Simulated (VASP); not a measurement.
# GaSb (I-4m2) in VASP: reference runs

How does GaSb come out in PBE? The cell is run as given and disturbed.

Everything below comes from runs of VASP 6.6.1. Logs are shortened: lines on timing, memory, paths and dates and some standing lists are left out, and cuts for length are marked.

## 1. The crystal as given

The structure is tetragonal, space group I-4m2 (No. 119). Conventional cell: a = 5.507 Å, b = 5.507 Å, c = 3.181 Å, α = 90.00°, β = 90.00°, γ = 90.00°. Sb (site symmetry -4m2) has 4 Ga at 2.87 Å and 2 Sb at 3.18 Å as nearest neighbours. Around Ga (site symmetry -4m2) lie 4 Sb at 2.87 Å and 2 Ga at 3.18 Å.

Measurements of this composition are mostly on another form, of space group No. 216.

## 2. Single point, PBE

Input file INCAR:

```
PREC = Accurate ; ENCUT = 520
EDIFF = 1E-7 ; ISMEAR = -1
SIGMA = 0.05 ; LREAL = False
LASPH = True ; NELM = 100
ALGO = Normal ; ISIF = 2
LWAVE = False ; LCHARG = False
GGA = PE ; NBANDS = 16
```

Input file KPOINTS:

```
Automatic mesh
0
Gamma
  10 10 10
```

Input file POSCAR:

```
GaSb
1.0
   -2.7534340000      2.7534340000      1.5907070000
    2.7534340000     -2.7534340000      1.5907070000
    2.7534340000      2.7534340000     -1.5907070000
Sb Ga
1 1
Direct
    0.0000000000      0.0000000000      0.0000000000
    0.7500000000      0.2500000000      0.5000000000
```

Potentials or basis: VASP PAW PBE potentials, release 64 (Sb, Ga_d).

Command:

```sh
cat potpaw_PBE.64/Sb/POTCAR potpaw_PBE.64/Ga_d/POTCAR > POTCAR
mpirun -np 1 vasp_std > vasp.out
```

OUTCAR:

```text
PREC = Accurate
   ENCUT = 520
   EDIFF = 1E-7
   ISMEAR = -1
   LREAL = False
   LASPH = True
   NELM = 100
   ISIF = 2
   GGA = PE

 ion  position               nearest neighbor table
   1  0.000  0.000  0.000-   2 2.87   2 2.87   2 2.87   2 2.87
   2  0.750  0.250  0.500-   1 2.87   1 2.87   1 2.87   1 2.87

  LATTYP: Found a body centered tetragonal cell.
 ALAT       =     5.5068680000
 C/A-ratio  =     0.5777174975

  Lattice vectors:

 A1 = (  -2.7534340000,   2.7534340000,   1.5907070000)
 A2 = (   2.7534340000,  -2.7534340000,   1.5907070000)
 A3 = (   2.7534340000,   2.7534340000,  -1.5907070000)

Analysis of symmetry for initial positions (statically):
=====================================================================
 Subroutine PRICEL returns:
 Original cell was already a primitive cell.

 Routine SETGRP: Setting up the symmetry group for a
 body centered tetragonal supercell.

 Subroutine GETGRP returns: Found  8 space group operations
 (whereof  8 operations were pure point group operations)
 out of a pool of 16 trial point group operations.

The static configuration has the point symmetry D_2d.

Analysis of symmetry for dynamics (positions and initial velocities):
=====================================================================
 Subroutine PRICEL returns:
 Original cell was already a primitive cell.

 Routine SETGRP: Setting up the symmetry group for a
 body centered tetragonal supercell.

 Subroutine GETGRP returns: Found  8 space group operations
 (whereof  8 operations were pure point group operations)
 out of a pool of 16 trial point group operations.

The dynamic configuration has the point symmetry D_2d.

 Subroutine INISYM returns: Found  8 space group operations
 (whereof  8 operations are pure point group operations),
 and found     1 'primitive' translations

----------------------------------------------------------------------------------------

                                     Primitive cell

  volume of cell :      48.2391

  direct lattice vectors                    reciprocal lattice vectors
    -2.753434000  2.753434000  1.590707000     0.000000000  0.181591424  0.314325643
     2.753434000 -2.753434000  1.590707000     0.181591424  0.000000000  0.314325643
     2.753434000  2.753434000 -1.590707000     0.181591424  0.181591424  0.000000000

  length of vectors
     4.206322187  4.206322187  4.206322187     0.363009717  0.363009717  0.256809054

  position of ions in fractional coordinates (direct lattice)
     0.000000000  0.000000000  0.000000000
     0.750000000  0.250000000  0.500000000

  ion indices of the primitive-cell ions
   primitive index   ion index
                 1           1
                 2           2

----------------------------------------------------------------------------------------

 KPOINTS: Automatic mesh

Automatic generation of k-mesh.
 Grid dimensions read from file:
 generate k-points for:   10   10   10

 Generating k-lattice:

  Cartesian coordinates                     Fractional coordinates (reciprocal lattice)
     0.000000000  0.018159142  0.031432564     0.100000000 -0.000000000  0.000000000
     0.018159142  0.000000000  0.031432564    -0.000000000  0.100000000  0.000000000
     0.018159142  0.018159142  0.000000000     0.000000000  0.000000000  0.100000000

  Length of vectors
     0.036300972  0.036300972  0.025680905

  Shift w.r.t. Gamma in fractional coordinates (k-lattice)
     0.000000000  0.000000000  0.000000000

 Subroutine IBZKPT returns following result:
 ===========================================

 Found    102 irreducible k-points:

 Following reciprocal coordinates:
            Coordinates               Weight
  0.000000  0.000000  0.000000      1.000000
  0.100000 -0.000000  0.000000      8.000000
  0.200000 -0.000000  0.000000      8.000000
  0.300000  0.000000  0.000000      8.000000
  0.400000  0.000000 -0.000000      8.000000
  0.500000  0.000000  0.000000      4.000000
[... 16 lines left out ...]
  0.300000  0.300000  0.000000      8.000000
  0.400000  0.300000  0.000000     16.000000
 [... further k-points ...]
   k-points           NKPTS =    102   k-points in BZ     NKDIM =    102   number of bands    NBANDS=     16
   number of dos      NEDOS =    301   number of ions     NIONS =      2
   total plane-waves  NPLWV =  32768
   dimension x,y,z NGX =    32 NGY =   32 NGZ =   32
   dimension x,y,z NGXF=    64 NGYF=   64 NGZF=   64
   ions per type =               1   1
   NGX,Y,Z   is equivalent  to a cutoff of  12.65, 12.65, 12.65 a.u.
   NGXF,Y,Z  is equivalent  to a cutoff of  25.29, 25.29, 25.29 a.u.
 SYSTEM =  unknown system
   PREC   = accura    normal or accurate (medium, high low for compatibility)
   ISTART =      0    job   : 0-new  1-cont  2-samecut
   ICHARG =      2    charge: 1-file 2-atom 10-const
   ISPIN  =      1    spin polarized calculation?
   LNONCOLLINEAR =      F non collinear calculations
   LSORBIT =      F    spin-orbit coupling
   LASPH  =      T    aspherical Exc in radial PAW
   ENCUT  =  520.0 eV  38.22 Ry    6.18 a.u.   7.82  7.82  7.82*2*pi/ulx,y,z
   NELM   =    100;   NELMIN=  2; NELMDL= -5     # of ELM steps
   EDIFF  = 0.1E-06   stopping-criterion for ELM
   LREAL  =      F    real-space projection
   EDIFFG = 0.1E-05   stopping-criterion for IOM
   NSW    =      0    number of steps for IOM
   IBRION =     -1    ionic relax: 0-MD 1-quasi-New 2-CG
   NFREE  =      0    steps in history (QN), initial steepest desc. (CG)
   ISIF   =      2    stress and relaxation
   ISYM   =      2    0-nonsym 1-usesym 2-fastsym
   POTIM  = 0.5000    time-step for ionic-motion
   TEBEG  =    0.0;   TEEND  =   0.0 temperature during run
   PSTRESS=    0.0 pullay stress
   NELECT =      18.0000    total number of electrons
   NUPDOWN=      -1.0000    fix difference up-down
   EMIN   =  10.00;   EMAX   =-10.00  energy-range for DOS
   EFERMI =   0.00;   METHOD = LEGACY
   ISMEAR =    -1;   SIGMA  =   0.05  broadening in eV -4-tet -1-fermi 0-gaus
   EFERMI_NEDOS =   21; number of points for ismear=-14 and -15
   IALGO  =     38    algorithm
   IMIX   =      4    mixing-type and parameters
     AMIX     =   0.40;   BMIX     =  1.00
     AMIX_MAG =   1.60;   BMIX_MAG =  1.00
  volume/ion in A,a.u.               =      24.12       162.77
  Fermi-wavevector in a.u.,A,eV,Ry     =   1.178598  2.227228 18.899772  1.389094
  Thomas-Fermi vector in A             =   2.314924
   LORBIT       =      0    0 simple, 1 ext, 2 COOP (PROOUT), +10 PAW based schemes
   GGA     = PE    functional components
   LHFCALC =     F    Hartree Fock is set to
   AEXX    =    0.0000 exact exchange contribution
   IVDW    =     0    specifies the selected vdW correction
   LEPSILON=     F    determine dielectric tensor
   LRPA    =     F    only Hartree local field effects (RPA)
 non-spin polarized calculation
  energy-cutoff  :      520.00
  volume of cell :       48.24
 maximum number of plane-waves:      1314
   NGX = 15   NGY = 15   NGZ = 15

 number of electron      17.9999994 magnetization

 Free energy of the ion-electron system (eV)
  ---------------------------------------------------
  ext. energy  EPLUGINS =         0.00000000
  ---------------------------------------------------
  free energy    TOTEN  =        -6.99620241 eV

  energy without entropy =       -6.99141119  energy(sigma->0) =       -6.99380680

 E-fermi :   6.5437     XC(G=0): -10.2358

 val. band max:        6.5328228087   @ k =   0.4000   0.4000   0.1000
 cond. band min:       6.5446654522   @ k =   0.4000   0.4000   0.0000
 fundamental gap:      0.0118426435
 Fermi energy:         6.5436896845

 k-point     1 :       0.0000    0.0000    0.0000
  band No.  band energies     occupation
      1      -8.3705      2.00000
      2      -8.2900      2.00000
      3      -8.2827      2.00000
      4      -8.2600      2.00000
      5      -8.2600      2.00000
      6      -5.3833      2.00000
[... 8 lines left out ...]
     15      16.3619      0.00000
     16      17.2336      0.00000

 k-point     2 :       0.1000   -0.0000    0.0000
  band No.  band energies     occupation
      1      -8.3580      2.00000
      2      -8.2913      2.00000
      3      -8.2808      2.00000
      4      -8.2652      2.00000
      5      -8.2651      2.00000
      6      -5.1929      2.00000
[... 8 lines left out ...]
     15      15.9179      0.00000
     16      16.3371      0.00000

 k-point     3 :       0.2000   -0.0000    0.0000
  band No.  band energies     occupation
      1      -8.3260      2.00000
      2      -8.2950      2.00000
      3      -8.2819      2.00000
      4      -8.2781      2.00000
      5      -8.2723      2.00000
      6      -4.6262      2.00000
[... 8 lines left out ...]
     15      14.6204      0.00000
     16      16.1240      0.00000

 k-point     4 :       0.3000    0.0000    0.0000
  band No.  band energies     occupation
      1      -8.3084      2.00000
      2      -8.2981      2.00000
      3      -8.2932      2.00000
      4      -8.2788      2.00000
      5      -8.2663      2.00000
      6      -3.7077      2.00000
[... 8 lines left out ...]
     15      13.8444      0.00000
     16      16.8642      0.00000
[... 324 lines left out ...]
 k-point    22 :      -0.2000    0.2000    0.0000
  band No.  band energies     occupation
      1      -8.3671      2.00000
      2      -8.2968      2.00000
      3      -8.2785      2.00000
      4      -8.2607      2.00000
      5      -8.2568      2.00000
      6      -5.0389      2.00000
[... 8 lines left out ...]
     15      15.6321      0.00000
     16      16.6875      0.00000

 k-point    23 :       0.3000    0.3000    0.0000
  band No.  band energies     occupation
      1      -8.3201      2.00000
      2      -8.3106      2.00000
      3      -8.3011      2.00000
      4      -8.2591      2.00000
      5      -8.2470      2.00000
      6      -1.7631      2.00000
[... 8 lines left out ...]
     15      15.4249      0.00000
     16      17.2178      0.00000

 k-point    24 :       0.4000    0.3000    0.0000
  band No.  band energies     occupation
      1      -8.3138      2.00000
      2      -8.2995      2.00000
      3      -8.2926      2.00000
      4      -8.2770      2.00000
      5      -8.2612      2.00000
      6      -2.5988      2.00000
[... 8 lines left out ...]
     15      16.1960      0.00000
     16      17.1978      0.00000

 [... further k-points ...]

------------------------ aborting loop because EDIFF is reached ----------------------------------------

  FORCE on cell =-STRESS in cart. coord.  units (eV):
  Direction    XX          YY          ZZ          XY          YZ          ZX
  --------------------------------------------------------------------------------------
  -------------------------------------------------------------------------------------
  Total        0.1483299      0.1483299     -0.1432680      0.0000000     -0.0000000      0.0000000
  in kB        4.9265138      4.9265138     -4.7583911      0.0000000     -0.0000000      0.0000000
  external PRESSURE =       1.6982122 kB  Pullay stress =       0.0000000 kB

 VOLUME and BASIS-vectors are now :
 -----------------------------------------------------------------------------
  energy-cutoff  :      520.00
  volume of cell :       48.24
      direct lattice vectors                 reciprocal lattice vectors
    -2.753434000  2.753434000  1.590707000     0.000000000  0.181591424  0.314325643
     2.753434000 -2.753434000  1.590707000     0.181591424  0.000000000  0.314325643
     2.753434000  2.753434000 -1.590707000     0.181591424  0.181591424  0.000000000

 POSITION                                       TOTAL-FORCE (eV/Angst)
 -----------------------------------------------------------------------------------
      0.00000      0.00000      0.00000         0.000000      0.000000      0.000000
      0.00000      2.75343      0.79535        -0.000000     -0.000000     -0.000000
 -----------------------------------------------------------------------------------
    total drift:                               -0.000000      0.000000      0.000000

  FREE ENERGIE OF THE ION-ELECTRON SYSTEM (eV)
  ---------------------------------------------------
  free  energy   TOTEN  =        -6.9962024111 eV

  energy  without entropy=       -6.9914111948  energy(sigma->0) =       -6.99380680
```

Wall time 96 s (1 thread of AMD EPYC 7R43 (Zen 3), shared host); peak memory 0.2 GiB.

Results:

```yaml
Free_energy: -6.9962 eV
Pressure: 0.2 GPa
Band_gap_on_the_k_mesh: none (metal or under the smearing width)
```

Levels at points of the mesh, in eV from the Fermi level:
```tsv
k point	band 5	band 6	band 7	band 8	band 9	band 10	band 11	band 12	band 13	band 14
(0.00, 0.00, 0.00)	-14.80	-11.93	-2.92	-1.84	-1.84	3.45	4.99	7.12	7.12	7.49
(0.50, 0.00, 0.00)	-14.78	-8.30	-5.59	-2.43	-1.47	-1.12	2.43	3.29	5.13	8.06
(0.50, 0.50, 0.00)	-14.80	-10.46	-8.00	0.02	1.81	2.16	2.38	4.55	6.55	8.37
(0.50, 0.50, 0.50)	-14.80	-9.31	-5.89	-4.94	-4.94	3.43	4.94	10.38	10.38	12.53
```

## 3. Single point, PBE (atoms moved at random, drawn with an rms of 0.05 Å)

Input file INCAR:

```
  PREC = Accurate
  ENCUT = 520
  EDIFF = 1E-7
  ISMEAR = -1
  SIGMA = 0.05
  LREAL = F
  LASPH = T
  NELM = 100
  ALGO = Normal
  ISIF = 2
  LWAVE = F
  LCHARG = F
  GGA = PE
  NBANDS = 16
```

Input file KPOINTS:

```
regular mesh
0
Gamma
  10 10 10
```

Input file POSCAR:

```
GaSb
1.0
   -2.7534340000      2.7534340000      1.5907070000
    2.7534340000     -2.7534340000      1.5907070000
    2.7534340000      2.7534340000     -1.5907070000
Sb Ga
1 1
Direct
   -0.0029500000     -0.0034320000      0.0044750000
    0.7522860000      0.2464140000      0.4897850000
```

Potentials or basis: VASP PAW PBE potentials, release 64 (Sb, Ga_d).

Command:

```sh
cat potpaw_PBE.64/Sb/POTCAR potpaw_PBE.64/Ga_d/POTCAR > POTCAR
mpirun -np 1 vasp_std > vasp.out
```

It took 7.4 min on 1 thread of AMD EPYC 7R43 (Zen 3), shared host; peak memory 0.47 GiB.

The run converged. Its results:

```
Free energy            : -6.9896 eV
Pressure               : 0.3 GPa
Largest force          : 0.208 eV/Å
Band gap on the k mesh : none (metal or under the smearing width)
```

Forces on the atoms (eV/Å):
```
Sb  -0.191 -0.078  0.028
Ga   0.191  0.078 -0.028
```

Stress tensor (GPa, compression positive):
```
 0.98 -0.02 -0.42
-0.02  0.21  0.19
-0.42  0.19 -0.42
```

Levels at points of the mesh, in eV from the Fermi level:
```tsv
k point	band 7	band 8	band 9	band 10	band 11	band 12
(0.00, 0.00, 0.00)	-2.92	-1.86	-1.82	3.44	4.99	7.09
(0.50, 0.00, 0.00)	-5.60	-2.41	-1.55	-1.12	2.50	3.28
(0.50, 0.00, 0.50)	-5.71	-2.37	-1.46	-1.07	2.42	3.22
(0.00, 0.50, 0.50)	-5.52	-2.46	-1.52	-1.13	2.44	3.35
(0.00, 0.50, 0.00)	-5.54	-2.47	-1.39	-1.10	2.29	3.41
(0.50, 0.50, 0.00)	-8.00	0.01	1.78	2.20	2.40	4.54
(0.00, 0.00, 0.50)	-7.99	0.00	1.83	2.15	2.40	4.55
(0.50, 0.50, 0.50)	-5.92	-4.93	-4.91	3.43	4.95	10.35
```
